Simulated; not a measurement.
# CuO under changes of volume

One of the cells (10.729 Å³/atom); the others are scaled copies at fixed shape and fractional positions:

```
CELL_PARAMETERS angstrom
2.87950 0.00000 0.00000
0.03907 2.87928 0.00000
0.01750 0.01724 5.17634
ATOMIC_POSITIONS crystal
Cu 0.00000 0.50000 0.00000
Cu 0.50000 0.00000 0.50000
O 0.99842 0.00167 0.74989
O 0.00158 0.99833 0.25011
```

The cell comes from a database or a generator and needn't be the stable form of this composition.

| Item | Value |
| --- | --- |
| Program | unnamed code |
| Functional | RPBE |
| Potentials or basis | built-in PAW |
| Cutoff | 420 eV (not typed: the program's choice for these potentials) |
| k mesh | 9 × 9 × 5 |
| Occupations | fermi-dirac, width 0.05 eV |
| Spin | no spin polarisation |

```tsv
volume (Å³/atom)	energy over the lowest point (meV/atom)	pressure (GPa)
10.085	?	?
10.300	64.90	19.4
10.515	41.91	15.1
10.729	24.43	11.1
10.944	11.95	7.6
11.158	3.98	4.4
11.373	0.00	1.6
```

**Question.** What does the run at 10.085 Å³/atom give?

**Answer.** Energy over the lowest point 94.10 meV/atom; pressure 24.3 GPa.

Worked out: A Birch-Murnaghan fit of order 3 (a polynomial in V^(-2/3)) to the other rows has its minimum at 11.50 Å³/atom, just outside them, with B0 = V·E''(V) = 138 GPa and B' = 4.4 at fixed shape and positions, which overstates the stiffness. It gives 94.09 meV/atom at 10.085 Å³/atom, against the run's 94.10, and -dE/dV = 24.2 GPa, against 24.3.

Energies are extrapolated to zero smearing.

Caveats: the run has no spin polarisation; the PAW data sets come from PBE, with cores solved anew for the run's functional, which leaves a small shift of forces and pressure.

Timing: 7 timed runs behind this (RPBE single point; inputs of 4 atoms) needed 4.7 to 5.1 s of wall time each (median 5 s), on 2 threads of Arm Neoverse V2. Launch command: `dft run input.yaml --threads 2 --pin off --max-ram 5632MiB --backend cpu --events-out ev --progress --plain --runs-dir out`. The hosts were shared, so the times are rough. The program was a development build.
